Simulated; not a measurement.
# TiFeH2: settings compared

input.yaml:

```yaml
crystal:
  lattice:
    - [4.733783, 0.0, 0.0]
    - [-0.579647, 4.687018, 0.0]
    - [0.0, 0.0, 2.850525]
  atoms:
    - { symbol: H, position: [0.0, 0.0, 0.0] }
    - { symbol: Ti, position: [0.274, 0.231, 0.5] }
    - { symbol: Ti, position: [0.726, 0.769, 0.5] }
    - { symbol: H, position: [0.5, 0.0, 0.0] }
    - { symbol: H, position: [0.0, 0.5, 0.5] }
    - { symbol: H, position: [0.5, 0.5, 0.0] }
    - { symbol: Fe, position: [0.2, 0.736, 0.0] }
    - { symbol: Fe, position: [0.8, 0.264, 0.0] }
  symmetry: { tolerance: 0.0003 }
kpoints:
  mp_grid: { grid: [4, 4, 6], shift: [0, 0, 0] }
magnetization:
  spin_polarized: false
scf:
  occupations: { method: fermi_dirac }
hamiltonian:
  pseudopotentials: { kind: paw }
  xc: pbe
basis:
  ecutwfc: 420
output:
  forces: true
  stress: true
  eigenvalues: true
  write_density: true
  write_potential: true
  elf: true
  volumetric_format: npy
```

Run with:

```bash
dft run input.yaml --threads 1 --pin off --max-ram 2560MiB --backend cpu --events-out ev --progress --plain --runs-dir out
```

Origin of the cell: a database entry, scaled a little.

The smearing width isn't typed, so it takes its default of 0.1 eV.

Output of this run (shortened):

```
Pseudopotentials: kind: paw
Pseudopotential: H, paw, valence charge 1, recommended cutoff 420 eV (normal), H.paw
Pseudopotential: Ti, paw, valence charge 12, recommended cutoff 420 eV (normal), Ti.paw
Pseudopotential: Fe, paw, valence charge 16, recommended cutoff 420 eV (normal), Fe.paw
Functional definition: PBE
  exchange = pbe_x(kappa = kappa, mu = beta*pi^2/3)
  correlation = pbe_c(beta = beta)
Crystal: 8 atoms, lattice volume = 63.246 Å³
Basis set: ecut = 420 eV, 1257 PW (Γ), exchange–correlation on 64×64×40 points (8 copies of the dense FFT grid, shifted against one another)
Bands: 38, of which v1, the nominal top of the filled ones, is band 30 counted from 1 (29 counted from 0)
Symmetry: 4 space group operations
Space group: P2/m (ITA 10), of the structure as read, at distance tolerance 1.2e-3 Å
[… 7 lines left out …]
Initial density: superposition of atomic densities (neutral atoms: chi_scale 0, normalization atom), corrected by the library's trained network
Functional: x = pbe(κ = 0.804, μ = 0.219515), c = pbe(β = 0.066725)
SCF iter   1: F=—  HF=-14025.745768 eV  Δρ=7.28e-3  dr2=3.48e-2
SCF iter   2: F=—  HF=-14025.746675 eV  Δρ=3.34e-3  dr2=8.31e-3
SCF iter   3: F=—  HF=-14025.747001 eV  Δρ=5.43e-4  dr2=2.06e-4
SCF iter   4: F=—  HF=-14025.747002 eV  Δρ=1.85e-4  dr2=1.88e-5
SCF iter   5: F=—  HF=-14025.746995 eV  Δρ=4.61e-5  dr2=8.19e-7
SCF iter   6: F=—  HF=-14025.746995 eV  Δρ=2.59e-5  dr2=3.20e-7
SCF iter   7: F=-14025.746995 eV  HF=-14025.746995 eV  Δρ=1.04e-5  dr2=4.36e-8
SCF 1 converged in 7 iterations: F = -14025.746995 eV  dr2 = 4.36e-8
SCF converged after 7 iterations
Free energy (F): -14025.746995 eV
Harris-Foulkes:  -14025.746995 eV  (|F-HF|=4.12e-8)
Internal energy: -14025.549216 eV  (E = F + TS)
E sigma→0 (E₀):  -14025.648106 eV
Entropy (-TS):   -0.197779 eV (-24.722 meV/atom)
Fermi energy:    15.058126 eV
--- Per-component energies (eV) ---
  E_band       = -789.192234
  E_kinetic    = 1311.024337
  E_local      = -6414.868442  (includes V_loc(G=0)·N_el)
  E_nonlocal   = 452.786502
  E_hartree    = 2700.369273
  E_xc         = -470.937468
  E_vxc        = -599.987846  (∫ρ·V_xc dr)
  E_paw        = -4827.393591  (= ΣΔE_a)
  E_vpaw       = -938.864988  (= ΣTr[D̂ρ^β])
  E_aug_tail   = -0.002392  (compensation charges beyond the density's cutoff)
  E_ewald      = -6776.527436
  E_smearing   = -0.197779  (= −TS)
  Σ components = -14025.746995   (vs F -14025.746995, Δ=0.00e0)
--- Forces (eV/Å), atoms counted from 1 ---
  atom   1  H      0.000000     0.000000     0.000000
  atom   2  Ti     0.498712    -0.134101     0.000000
  atom   3  Ti    -0.498712     0.134101     0.000000
  atom   4  H      0.000000     0.000000     0.000000
  atom   5  H      0.000000     0.000000     0.000000
  atom   6  H      0.000000     0.000000     0.000000
  atom   7  Fe     0.411583    -1.213798     0.000000
  atom   8  Fe    -0.411583     1.213798     0.000000
  max |Σ_I F_I| component: 0.00e0 eV/Å
--- Stress (GPa, compression-positive) ---
       -7.688889      -1.607730       0.000000
       -1.607738      -7.740993       0.000000
        0.000000       0.000000      -8.711685
  P = ⅓ Tr σ = -8.0472 GPa (-80.472 kbar)
```

The same input was run again with these changes:

1. `scf.occupations.method` fermi_dirac → tetrahedron_uncorrected; `scf.algorithm` default → direct_min
2. `basis.ecutwfc` 420 → "51.4 Ry"; `scf.mixing.preconditioner` default → ldos
3. `kpoints.mp_grid.grid` [4, 4, 6] → [4, 3, 7]; `scf.max_iter` default → 50

| run | end | SCF iterations | P (GPa) | max force component (eV/Å) | moment (μB) | ΔE(σ→0) (meV/atom) |
| --- | --- | --- | --- | --- | --- | --- |
| base | converged | 7 | -8.05 | 1.214 | – | 0 |
| 1 | input refused | 0 | – | – | – | – |
| 2 | converged | 7 | -8.10 | 1.215 | – | -2.36 |
| 3 | converged | 7 | -8.02 | 1.195 | – | 0.36 |

Energies are compared only where functional, datasets, charge and starting cell are the same.

Caveats of the base run: no spin polarisation, so a magnetic state may lie lower; the k mesh is coarse if the cell is a metal.

The base run ran for 11 s on 1 thread of AMD EPYC 7R13 Processor (Zen 3), on a shared host, peak memory 0.42 GiB, from the program's own first density.
